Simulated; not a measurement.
Crystal: IrPt.

```xyz
2
Lattice="1.3924 0.8039 4.4997 -1.3924 0.8039 4.4997 0.0000 -1.6078 4.4997" Properties=species:S:1:pos:R:3 pbc="T T T"
Pt    0.0000    0.0000    6.7495
Ir    0.0000    0.0000    0.0000
```

The cell comes from a database or a generator and needn't be the stable form of this composition.

Base run:

```yaml
Program: an electronic-structure code
Functional: PBEsol
Potentials_or_basis: built-in PAW
Cutoff: "420 eV (not typed: the program's choice for these potentials)"
k_mesh: 11 × 11 × 11
Occupations: fermi-dirac, width 0.05 eV
Spin: spin-orbit coupling, no magnetisation
```

Its results: band gap on the k mesh none (metal or under the smearing width); pressure -11.0 GPa.

Task: The run is repeated on the same cell with these changes: spin from spin-orbit coupling, no magnetisation to no spin polarisation; potential files from those of the base run to others of the same set. What comes out?

Result: Band gap on the k mesh none (metal or under the smearing width); pressure -11.7 GPa.

Caveats: the PAW data sets come from PBE, with cores solved anew for the run's functional, which leaves a small shift of forces and pressure; spin-orbit coupling is left out, which moves the levels of the heavy elements (some runs).

Wall time of the runs with 2 atoms in the input: PBEsol band structure, 8.8 s; PBEsol band structure with spin-orbit coupling, 50 s. They ran on 2 threads of Intel Xeon at 2.5 GHz (Skylake/Cascade Lake). This isn't a like-for-like benchmark. The hosts were shared with other jobs. The program was a development build.
